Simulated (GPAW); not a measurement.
A calculation with GPAW 26.7.0 of LaAs (native input, structure from a POSCAR):

File run.py:

```python
from ase.io import read
from gpaw import PW
from gpaw.dft import DFT

atoms = read('POSCAR')

dft = DFT(atoms,
          mode=PW(800),
          xc='PBE',
          kpts={'size': (7, 7, 8), 'gamma': True},
          occupations={'name': 'fermi-dirac', 'width': 0.05},
          nbands=20,
          convergence={'density': 1e-05, 'energy': 1e-05},
          maxiter=150,
          txt='gpaw.txt')
print(f'Energy: {dft.calculate_energy():.6f} eV')
print('Forces (eV/A):')
print(dft.calculate_forces().round(4))
print('Stress (eV/A^3):', dft.calculate_stress().round(6))
dft.write_gpw_file('gs.gpw')
```

Contents of POSCAR:

```
LaAs
1.0
    3.9011810000      0.0000000000      0.0000000000
    0.0000000000      3.9011810000      0.0000000000
    0.0000000000      0.0000000000      3.3887170000
La As
1 1
Direct
    0.0000000000      0.0000000000      0.0000000000
    0.5000000000      0.5000000000      0.5000000000
```

Potentials or basis: GPAW PAW data sets (gpaw-data 1.2.1), pw.

The run is started by

```console
$ OMP_NUM_THREADS=1 python run.py
```

The cell comes from a database or a generator and needn't be the stable form of this composition.

Write the same calculation in another form: ASE script, structure typed inline.

As run:

File run.py:

```python
from ase import Atoms
from ase.dft.bandgap import bandgap
from ase.io import write
from ase.units import Bohr, GPa
from gpaw import GPAW, PW
from gpaw.elf import elf_from_dft_calculation

atoms = Atoms(['La', 'As'],
              cell=[[3.901181, 0.0, 0.0],
                    [0.0, 3.901181, 0.0],
                    [0.0, 0.0, 3.388717]],
              scaled_positions=[[0.0, 0.0, 0.0],
                                [0.5, 0.5, 0.5]],
              pbc=True)

calc = GPAW(mode=PW(800),
            xc='PBE',
            kpts={'size': (7, 7, 8), 'gamma': True},
            occupations={'name': 'fermi-dirac', 'width': 0.05},
            nbands=20,
            convergence={'density': 1e-05, 'energy': 1e-05},
            maxiter=150,
            txt='gpaw.txt')
atoms.calc = calc
energy = atoms.get_potential_energy()
forces = atoms.get_forces()
stress = atoms.get_stress()
calc.write('gs.gpw')
write('result.traj', atoms)
print(f'Energy: {energy:.6f} eV')
print('Forces (eV/A):')
print(forces.round(4))
print('Stress (GPa):', (stress / GPa).round(3))
print('Fermi level:', round(calc.get_fermi_level(), 4), 'eV')
print(f'Gap: {bandgap(calc)[0]:.4f} eV, direct: {bandgap(calc, direct=True)[0]:.4f} eV')

# fields on the real-space grid
write('density.cube', atoms, data=calc.get_pseudo_density() * Bohr**3)
write('potential.cube', atoms, data=calc.get_electrostatic_potential())
write('elf.cube', atoms, data=elf_from_dft_calculation(calc).data)
```

Potentials or basis: GPAW PAW data sets (gpaw-data 1.2.1), pw.

Run with:

```sh
$ OMP_NUM_THREADS=1 python run.py
```

Both were run:

|  | native input, structure from a POSCAR | ASE script, structure typed inline |
| --- | --- | --- |
| Pressure | 0.2 GPa | 0.2 GPa |
| Band gap on the k mesh | none (metal or under the smearing width) | none (metal or under the smearing width) |

Keys that steer only the numerical path or the files written may differ.

Caveat: one-centre terms of the f shell are cut off.

Time and hardware: two timed runs behind this (PBE single point; inputs of 2 atoms) took 35 s of wall time each, on one thread of AMD EPYC 7B13 (Zen 3). The hosts were shared with other jobs, which can slow a run.
